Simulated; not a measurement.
# BaNi₂P₂ (I4/mmm) under several functionals

Plane-wave DFT with scalar-relativistic PAW potentials. The same structure was relaxed (cell and atoms, symmetry kept) in separate runs at each level. Whether it is the stable form of this composition wasn't checked. No spin polarisation.

```tsv
level	cutoff (eV)	k mesh	V (Å³/atom)	a (Å)	c (Å)	B0 (GPa)
PBEsol	420	12×12×12	17.650	3.858	11.856	–
r2SCAN	500	12×12×12	18.350	3.905	12.031	81
PBE	420	12×12×12	18.537	3.932	11.992	–
```

Where does PBE+D3(BJ) (420 eV, k mesh 12×12×12) fall?

V (Å³/atom) 17.749, a (Å) 3.868, c (Å) 11.861. Its volume is between those of PBEsol and r2SCAN. The usual order of volumes, PBEsol < PBE, holds here (17.650, 18.537 Å³/atom). As a rule PBEsol, built on the gradient expansion of slowly varying densities, lies between LDA and PBE; PBE's stronger gradient term for exchange weakens bonds. Adding D3 to PBE changes the volume by -4.3 %; the term is attractive, so it pulls cells in. In metals the pairwise form ignores screening by the conduction electrons and often pulls in too far. r2SCAN lies 1.0 % under PBE in volume.

 Spin polarisation was left out, and a magnetic state may lie lower.

Cost: 8 runs of about 38 core-minutes in all, on Arm Neoverse V1, Arm Neoverse V2 (shared hosts).